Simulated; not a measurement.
# MnS (Fm-3m): notebook

The runs below take MnS through relaxation of cell and atoms, with PBE.

Everything below comes from runs of the program. Logs are shortened: lines on timing, memory, paths and dates and some standing lists are left out, and cuts for length are marked.

## Step 1: The crystal as given

It takes space group Fm-3m (No. 225, cubic). The conventional cell has a = 5.209 Å, b = 5.209 Å, c = 5.209 Å, α = 90.00°, β = 90.00°, γ = 90.00°. Around Mn (site symmetry m-3m) lie 6 S at 2.60 Å. S (site symmetry m-3m) is surrounded by 6 Mn at 2.60 Å.

## Step 2: Relaxation of cell and atoms, PBE, collinear spin, ferromagnetic start, target pressure 20 GPa, at which the enthalpy is minimised

input.yaml

```yaml
crystal:
  lattice:
    - [0.0, 2.6045, 2.6045]
    - [2.6045, 0.0, 2.6045]
    - [2.6045, 2.6045, 0.0]
  atoms:
    - { symbol: Mn, position: [0.0, 0.0, 0.0], spin: 4.0 }
    - { symbol: S, position: [0.5, 0.5, 0.5] }
kpoints:
  mp_grid: { grid: [7, 7, 7] }
scf:
  occupations: { method: fermi_dirac, width: 0.05 }
hamiltonian:
  xc: pbe
  pseudopotentials: { kind: all_electron, lapw: { basis_error: 0.001 } }
magnetization:
  spin_polarized: true
output:
  forces: true
  stress: true
relax:
  f_tol: 0.005
  max_steps: 60
  cell: { p_target: 20.0 }
```

Potentials or basis: all-electron LAPW, scalar-relativistic.

The run is started by

```bash
$ dft run input.yaml --threads 2 --pin off --max-ram 6144MiB --backend cpu --events-out ev --progress --plain --runs-dir out
```

Log:

```text
Warning: RAYON_NUM_THREADS=2 ignored (pool sized by the plan → 2); use --threads N
The last accepted step is kept in <dir> (removed where the run ends without a failure and the disk answers)
LAPW: plane waves up to 7.789 Å⁻¹, error target 1.0e-3 eV per atom; small_component_spin mean_spin; S in spheres of 1.131 Å, 14 of its electrons in bands, Dirac shells []; Mn in spheres of 1.396 Å, 15 of its electrons in bands, Dirac shells [] (how accurate: hamiltonian.pseudopotentials.lapw.basis_error, Limitations)
Engine: dft, aarch64-unknown-linux-gnu
Pseudopotentials: kind: all_electron
Pseudopotential: Mn, LAPW, valence charge 15, lapw/all_electron/scalar/gaussian/Mn, Koelling and Harmon's equation, gaussian nucleus
Pseudopotential: S, LAPW, valence charge 14, lapw/all_electron/scalar/gaussian/S, Koelling and Harmon's equation, gaussian nucleus
Functional definition: PBE
  parameter kappa = 0.804
  parameter beta = 0.06672455060314922
  exchange = pbe_x(kappa = kappa, mu = beta*pi^2/3)
  correlation = pbe_c(beta = beta)
Crystal: 2 atoms, lattice volume = 35.335 Å³
Basis set: ecut = 231.134935268402 eV, 283 PW (Γ), exchange–correlation at level 2
Bands: 21, of which v1, the nominal top of the filled ones, is band 15 counted from 1 (14 counted from 0)
Symmetry: 48 space group operations
Space group: Fm-3m (ITA 225), of the structure as read, at distance tolerance 3.3e-5 Å
Magnetic group: BNS 225.116 (UNI 1618), of the structure as read, at distance tolerance 3.3e-5 Å
k-points: 20 of 343
Non-local potential: Mn, projectors of the file, none
Non-local potential: S, projectors of the file, none
Initial density: superposition of atomic densities (chi_scale 0.1, normalization cell, long waves kept (reshape's long-wave potential 0.00 eV rms))
Starting moments: Σ|m| = 4 μB on 1 of 2 sites
Initial wavefunctions: plane waves of lowest kinetic energy (no species holds an atomic orbital)
Functional: x = pbe(κ = 0.804, μ = 0.2195149727645171), c = pbe(β = 0.06672455060314922)
iter 1 solved again at ethr=9.56e-4 eV; its pass at ethr=1.00e-1 eV (dr2=2.77e-1 eV) is discarded
SCF iter   1: F=—  HF=-42391.490296 eV  |F-HF|=—  |Δ(HF+E_count)|=         —  Δρ=1.58e-2 (↑1.42e-2 ↓1.58e-2)  dr2=2.78e-1  dr2_m=3.43e-2  M=4.471 μB ∫|m|=4.471 μB  β_m=0.30  ethr=9.56e-4  ⟨swp⟩=2.1  Hψ=5585  notcnv=0
Mixer restart at iter 1: flushing history
preconditioner: auto → Kerker (q_TF=auto, 2.640 Å⁻¹)  [metal: Δε(μ)=0.071 eV  Ē_g=9.243 eV  σ=0.050 eV  W_gap=0.33  n_scr=14 (ndim 8)  ℏωp=22.5 eV  f_vac=0.000  D(μ)=1.36/eV (n_scr^D=14)]
spin=Collinear: Kerker preconditioning applied to the charge; magnetization (m = ρ↑ − ρ↓) channel mixes plain (no charge-response kernel on spin).
SCF iter   2: F=—  HF=-42391.830490 eV  |F-HF|=—  |Δ(HF+E_count)|=         —  Δρ=1.83e-2 (↑1.45e-2 ↓1.83e-2)  dr2=2.80e-1  dr2_m=5.12e-2  M=4.723 μB ∫|m|=4.723 μB  β_m=0.30  ethr=9.56e-4  ⟨swp⟩=2.0  Hψ=2508  notcnv=0
Mixer restart at iter 2: flushing history
preconditioner: auto → none  [insulator: Δε(μ)=0.159 eV  Ē_g=9.628 eV  σ=0.050 eV  W_gap=0.58  n_scr=14 (ndim 8)  ℏωp=22.5 eV  f_vac=0.000  D(μ)=0.56/eV (n_scr^D=0)  ε∞_Penn≈6.5]
SCF iter   3: F=—  HF=-42391.749734 eV  |F-HF|=—  |Δ(HF+E_count)|=   8.08e-2  Δρ=1.02e-2 (↑8.90e-3 ↓1.02e-2)  dr2=4.93e-2  dr2_m=2.19e-2  M=4.693 μB ∫|m|=4.694 μB  β_m=0.53  ethr=9.56e-4  ⟨swp⟩=2.0  Hψ=2561  notcnv=0
SCF iter   4: F=—  HF=-42391.768846 eV  |F-HF|=—  |Δ(HF+E_count)|=   1.91e-2  Δρ=4.24e-3 (↑3.09e-3 ↓4.24e-3)  dr2=2.66e-2  dr2_m=1.13e-3  M=4.702 μB ∫|m|=4.703 μB  β_m=0.46  ethr=1.70e-4  ⟨swp⟩=2.1  Hψ=2560  notcnv=0
iter 5 solved again at ethr=1.08e-6 eV; its pass at ethr=9.17e-5 eV (dr2=3.12e-4 eV) is discarded
SCF iter   5: F=—  HF=-42391.751620 eV  |F-HF|=—  |Δ(HF+E_count)|=         —  Δρ=8.15e-4 (↑8.15e-4 ↓7.38e-4)  dr2=3.14e-4  dr2_m=1.22e-4  M=4.688 μB ∫|m|=4.688 μB  β_m=0.46  ethr=1.08e-6  ⟨swp⟩=2.0  Hψ=4172  notcnv=0
the basis was enlarged: its passes take 2.7 MiB over the memory plan, 2 of 2 planned eigensolver slots
SCF iter   6: F=—  HF=-42391.752128 eV  |F-HF|=—  |Δ(HF+E_count)|=   5.07e-4  Δρ=1.88e-4 (↑1.42e-4 ↓1.88e-4)  dr2=5.99e-6  dr2_m=7.02e-6  M=4.692 μB ∫|m|=4.692 μB  β_m=0.71  ethr=1.08e-6  ⟨swp⟩=2.8  Hψ=2378  notcnv=0
SCF iter   7: F=—  HF=-42391.752207 eV  |F-HF|=—  |Δ(HF+E_count)|=   7.96e-5  Δρ=3.58e-5 (↑2.44e-5 ↓3.58e-5)  dr2=6.68e-8  dr2_m=2.89e-7  M=4.693 μB ∫|m|=4.693 μB  β_m=0.85  ethr=2.06e-8  ⟨swp⟩=3.0  Hψ=2582  notcnv=0
SCF iter   8: F=—  HF=-42391.752208 eV  |F-HF|=—  |Δ(HF+E_count)|=   1.08e-6  Δρ=5.72e-6 (↑5.72e-6 ↓1.55e-6)  dr2=1.23e-8  dr2_m=3.56e-9  M=4.693 μB ∫|m|=4.693 μB  β_m=0.85  ethr=2.30e-10  ⟨swp⟩=3.0  Hψ=2655  notcnv=0
SCF iter   9: F=-42391.752208 eV  HF=-42391.752208 eV  |F-HF|=2.04e-9  |Δ(HF+E_count)|=   1.60e-8  Δρ=9.72e-7 (↑6.21e-7 ↓9.72e-7)  dr2=1.87e-10  dr2_m=1.60e-10  M=4.693 μB ∫|m|=4.693 μB  ethr=4.26e-11  ⟨swp⟩=2.5  Hψ=2387  notcnv=0
[... 38 lines left out ...]
relax step   3: F+E_penalty+E_count = -42391.38090599 eV  Δ(F+E_penalty+E_count) = +3.298e-1 eV  max|allowed force component| = 9.696e-31 eV/Å  Δτ_max = 0.0000 Å  P = +19.734 GPa  Ω = 25.875 Å³  (9 SCF iters, accepted)
Crystal: 2 atoms, lattice volume = 25.803 Å³
Basis set: ecut = 285.0285306622401 eV, 283 PW (Γ), exchange–correlation at level 2
iter 1 solved again at ethr=1.56e-8 eV; its pass at ethr=1.00e-1 eV (dr2=4.53e-6 eV) is discarded
SCF iter   1: F=—  HF=-42391.372030 eV  |F-HF|=—  |Δ(HF+E_count)|=         —  Δρ=4.08e-4 (↑3.78e-4 ↓4.08e-4)  dr2=1.56e-6  dr2_m=3.62e-5  M=3.353 μB ∫|m|=3.374 μB  β_m=0.65  ethr=1.56e-8  ⟨swp⟩=4.9  Hψ=4633  notcnv=0
preconditioner: auto → none  [metal: Δε(μ)=0.024 eV  Ē_g=11.071 eV  σ=0.050 eV  W_gap=0.12  n_scr=0 (ndim 8)  ℏωp=26.4 eV  f_vac=0.000  D(μ)=1.56/eV (n_scr^D=14)]
SCF iter   2: F=—  HF=-42391.372011 eV  |F-HF|=—  |Δ(HF+E_count)|=   1.92e-5  Δρ=1.80e-4 (↑1.44e-4 ↓1.80e-4)  dr2=7.63e-7  dr2_m=6.16e-6  M=3.352 μB ∫|m|=3.373 μB  β_m=0.65  ethr=5.39e-9  ⟨swp⟩=3.0  Hψ=2409  notcnv=0
SCF iter   3: F=—  HF=-42391.372014 eV  |F-HF|=—  |Δ(HF+E_count)|=   2.90e-6  Δρ=8.52e-5 (↑8.52e-5 ↓5.65e-5)  dr2=3.86e-7  dr2_m=1.16e-6  M=3.350 μB ∫|m|=3.371 μB  β_m=0.54  ethr=2.63e-9  ⟨swp⟩=3.0  Hψ=2443  notcnv=0
iter 4 solved again at ethr=1.22e-11 eV; its pass at ethr=1.33e-9 eV (dr2=3.53e-9 eV) is discarded
SCF iter   4: F=—  HF=-42391.372010 eV  |F-HF|=—  |Δ(HF+E_count)|=   3.56e-6  Δρ=6.71e-6 (↑3.82e-6 ↓6.71e-6)  dr2=3.53e-9  dr2_m=6.36e-9  M=3.350 μB ∫|m|=3.371 μB  β_m=0.57  ethr=1.22e-11  ⟨swp⟩=2.0  Hψ=4051  notcnv=0
SCF iter   5: F=—  HF=-42391.372011 eV  |F-HF|=—  |Δ(HF+E_count)|=   1.19e-7  Δρ=3.94e-6 (↑1.86e-6 ↓3.94e-6)  dr2=1.79e-9  dr2_m=1.90e-9  M=3.350 μB ∫|m|=3.371 μB  β_m=0.78  ethr=1.22e-11  ⟨swp⟩=3.0  Hψ=2451  notcnv=0
SCF iter   6: F=-42391.372011 eV  HF=-42391.372011 eV  |F-HF|=1.34e-8  |Δ(HF+E_count)|=   8.09e-8  Δρ=1.88e-6 (↑1.64e-6 ↓1.88e-6)  dr2=4.37e-9  dr2_m=1.58e-11  M=3.350 μB ∫|m|=3.371 μB  ethr=6.16e-12  ⟨swp⟩=3.0  Hψ=2470  notcnv=0
SCF 4 converged in 6 iterations: F = -42391.372011 eV  dr2 = 4.37e-9
relax step   4: F+E_penalty+E_count = -42391.37201066 eV  Δ(F+E_penalty+E_count) = +8.895e-3 eV  max|allowed force component| = 9.203e-31 eV/Å  Δτ_max = 0.0000 Å  P = +20.043 GPa  Ω = 25.803 Å³  (6 SCF iters, accepted)
iter 1 solved again at ethr=1.00e-12 eV; its pass at ethr=1.00e-1 eV (dr2=2.47e-10 eV) is discarded
SCF iter   1: F=—  HF=-42391.372009 eV  |F-HF|=—  |Δ(HF+E_count)|=         —  Δρ=6.60e-7 (↑6.60e-7 ↓3.72e-7)  dr2=2.46e-10  dr2_m=2.51e-11  M=3.350 μB ∫|m|=3.371 μB  β_m=0.65  ethr=3.00e-12 (applied; sched 1.00e-12)  ⟨swp⟩=5.7  Hψ=4624  notcnv=0
preconditioner: auto → none  [metal: Δε(μ)=0.020 eV  Ē_g=11.069 eV  σ=0.050 eV  W_gap=0.10  n_scr=0 (ndim 8)  ℏωp=26.4 eV  f_vac=0.000  D(μ)=1.56/eV (n_scr^D=14)]
SCF iter   2: F=—  HF=-42391.372009 eV  |F-HF|=—  |Δ(HF+E_count)|=   1.34e-8  Δρ=1.86e-7 (↑1.22e-7 ↓1.86e-7)  dr2=5.44e-12  dr2_m=4.40e-12  M=3.350 μB ∫|m|=3.371 μB  β_m=0.41  ethr=2.75e-12 (applied; sched 1.00e-12)  ⟨swp⟩=2.9  Hψ=2329  notcnv=0
SCF iter   3: F=-42391.372009 eV  HF=-42391.372009 eV  |F-HF|=7.71e-10  |Δ(HF+E_count)|=   1.38e-9  Δρ=8.52e-7 (↑5.92e-7 ↓8.52e-7)  dr2=7.36e-10  dr2_m=5.34e-12  M=3.350 μB ∫|m|=3.371 μB  ethr=2.50e-12 (applied; sched 1.00e-12)  ⟨swp⟩=2.2  Hψ=2214  notcnv=0
SCF 5 converged in 3 iterations: F = -42391.372009 eV  dr2 = 7.36e-10
relax step   5: F+E_penalty+E_count = -42391.37200855 eV  Δ(F+E_penalty+E_count) = +2.117e-6 eV  max|allowed force component| = 1.430e-30 eV/Å  Δτ_max = 0.0000 Å  P = +20.043 GPa  Ω = 25.803 Å³  stress off target by 4.27e-2 GPa  SCF on the basis re-selected at this cell (its energy is not comparable with the rows above)  (3 SCF iters)
basis re-selected at this cell: Δ(F+E_penalty+E_count) = +2.117e-6 eV, ΔP = -0.000 GPa vs the last step (what re-selecting the basis moved, after the strain that the cell walked since its last selection, with what the two solves' SCF thresholds leave and, on support functions, any second-order correction that the steps lacked; it is no measure of the basis error at this ecutwfc). This SCF's stress stands 4.27e-2 GPa from its target on what of the cell is left free (relax.cell.stress_tol is 5.00e-2 GPa) and its largest allowed force component is 1.43e-30 eV/Å (relax.f_tol is 5.00e-3 eV/Å): within both
SCF converged after 3 iterations
Magnetization: 3.3496 μB (16.1748 up, 12.8252 down)
Absolute magnetization: 3.3710 μB (∫|ρ↑−ρ↓|)
Spin contamination: 0.0416 ħ² per cell (⟨S²⟩ above its minimum at these occupations)
Per-site moments (μB) at R_I (Å): [(3.188029568748423, 1.256882080096807), (0.061925491532672794, 1.0181353002026954)]
Free energy (F): -42391.372009 eV
Harris-Foulkes:  -42391.372009 eV  (|F-HF|=7.71e-10)
Internal energy: -42391.359243 eV  (E = F + TS)
E sigma→0 (E₀):  -42391.365626 eV
Entropy (-TS):   -0.012766 eV (-6.383 meV/atom)
Fermi energy:    16.323848 eV
--- Per-component energies (eV) ---
  E_band       = -1373.285765
  E_kinetic    = 42847.943027
  E_xc         = -2126.239194
  E_electrostatic = -83113.063076  (all electrons and nuclei)
  E_smearing   = -0.012766  (= −TS)
  E_closure    = 0.000000  (closes the sum)
  E_atoms      = -42377.318761  (free atoms, spherical and without spin; not in F)
  Σ components = -42391.372009   (vs F -42391.372009, Δ=0.00e0)
  Basis errors (estimates in eV, not in F): energy 5.4e-4 per atom: plane waves 4.8e-4 (2.7e-4 summed), levels above the bands 1.8e-79, relativity 2.7e-8, radial functions 6.3e-5, core shells 1.2e-8; eigenvalues (radial functions only) 1.6e-6; not estimated: angular momenta, meshes, grids; target (lapw.basis_error) 1.0e-3; muffin-tin radii S 1.018 Å, Mn 1.257 Å
--- Forces (eV/Å), atoms counted from 1 ---
  atom   1  Mn    -0.00000000     0.00000000    -0.00000000
  atom   2  S      0.00000000    -0.00000000     0.00000000
  max |Σ_I F_I| component: 2.14e-30 eV/Å
--- Stress (GPa, compression-positive) ---
       20.042695      -0.000000      -0.000000
       -0.000000      20.042695      -0.000000
       -0.000000      -0.000000      20.042695
  P = ⅓ Tr σ = 20.0427 GPa (200.427 kbar)
--- Relaxed structure (4 steps of the walk, 4 accepted, 1 SCFs on fresh bases) ---
  F+E_penalty+E_count = -42391.37200855 eV   max|allowed force component| = 1.430e-30 eV/Å   (the final SCF, on the basis selected at the relaxed cell)
  cell:  # Å, volume = 25.8029 Å³
    - [1.4139657391285261e-33, 2.3453787775256743, 2.3453787775256743]
    - [2.3453787775256743, -3.3438378965877314e-34, 2.3453787775256743]
    - [2.3453787775256743, 2.3453787775256743, -3.7259907990549004e-34]
  atoms:
    - { symbol: Mn, position: [4.239584698721487e-33, -4.0423947127344366e-33, -1.8733048668769195e-33] }
    - { symbol: S, position: [0.5, 0.5, 0.5] }
```

Run time: 15 s. Hardware: 2 threads of Arm Neoverse V2, shared host; peak memory 0.36 GiB.

What came out:

- Free energy: -42391.3720 eV
- Relaxed volume: 12.90 Å³/atom
- Relaxed cell: a = 3.317 Å, b = 3.317 Å, c = 3.317 Å, α = 60.00°, β = 60.00°, γ = 60.00°
- Space group after relaxing (to 0.05 Å): Fm-3m (No. 225)
- Energy change on relaxing (the enthalpy is what falls): +190.1 meV/atom
- Ionic steps: 5
- Pressure after relaxing: 20.0 GPa
- Net moment: 3.35 μB per cell
- Absolute moment: 3.37 μB per cell
- Site moments: Mn +3.19; S +0.06 μB

Step by step:
| step | energy change (eV) | largest force (eV/Å) | volume (Å³) |
| --- | --- | --- | --- |
| 1 | 0.0000 | 0.0000 | 35.33 |
| 2 | 0.0415 | 0.0000 | 30.30 |
| 3 | 0.3713 | 0.0000 | 25.87 |
| 4 | 0.3802 | 0.0000 | 25.80 |
| 5 | 0.3802 | 0.0000 | 25.80 |

Final structure:
```yaml
crystal:
  lattice:
    - [0.00000, 2.34538, 2.34538]
    - [2.34538, 0.00000, 2.34538]
    - [2.34538, 2.34538, 0.00000]
  atoms:
    - { symbol: Mn, position: [0.00000, 0.00000, 0.00000] }
    - { symbol: S, position: [0.50000, 0.50000, 0.50000] }
```

Caveat: the k mesh is thin for a metal, which can move the energy by tens of meV per atom; the volume moved by over 15 %; a cell with one magnetic atom can't hold antiferromagnetic order, which such compounds often take.

## Step 3: Relaxation of cell and atoms, PBE, collinear spin, ferromagnetic start, target pressure 30 GPa, at which the enthalpy is minimised

Changes to input.yaml since step 2:

```diff
@@ -23,2 +23,2 @@
   max_steps: 60
-  cell: { p_target: 20.0 }
+  cell: { p_target: 30.0 }
```

Potentials or basis: all-electron LAPW, scalar-relativistic.

The run is started by

```bash
$ dft run input.yaml --threads 2 --pin off --max-ram 6144MiB --backend cpu --events-out ev --progress --plain --runs-dir out
```

It took 24 s on 2 threads of Arm Neoverse V2, shared host; peak memory 0.36 GiB.

Results (log left out):

```yaml
Free_energy: -42391.1465 eV
Relaxed_volume: 12.16 Å³/atom
Relaxed_cell: a = 3.252 Å, b = 3.252 Å, c = 3.252 Å, α = 60.00°, β = 60.00°, γ = 60.00°
Space_group_after_relaxing_to_0.05_Å: Fm-3m (No. 225)
Energy_change_on_relaxing_the_enthalpy_is_what_falls: +302.9 meV/atom
Ionic_steps: 8
Pressure_after_relaxing: 30.0 GPa
Net_moment: 3.12 μB per cell
Absolute_moment: 3.15 μB per cell
Site_moments: Mn +2.96; S +0.07 μB
```

Step by step:
| step | energy change (eV) | largest force (eV/Å) | volume (Å³) |
| --- | --- | --- | --- |
| 1 | 0.0000 | 0.0000 | 35.33 |
| 2 | 0.0376 | 0.0000 | 30.41 |
| 3 | 0.3592 | 0.0000 | 25.97 |
| 4 | 0.8250 | 0.0000 | 23.31 |
| 5 | 0.5770 | 0.0000 | 24.48 |
| 6 | 0.6092 | 0.0000 | 24.30 |
| 7 | 0.6057 | 0.0000 | 24.32 |
| 8 | 0.6057 | 0.0000 | 24.32 |

Final structure:
```
Mn S
1.0
     0.00000    2.29958    2.29958
     2.29958    0.00000    2.29958
     2.29958    2.29958    0.00000
Mn S
1 1
Direct
  0.00000 0.00000 0.00000
  0.50000 0.50000 0.50000
```

Caveat: the k mesh is thin for a metal, which can move the energy by tens of meV per atom; the volume moved by over 15 %; a cell with one magnetic atom can't hold antiferromagnetic order, which such compounds often take.
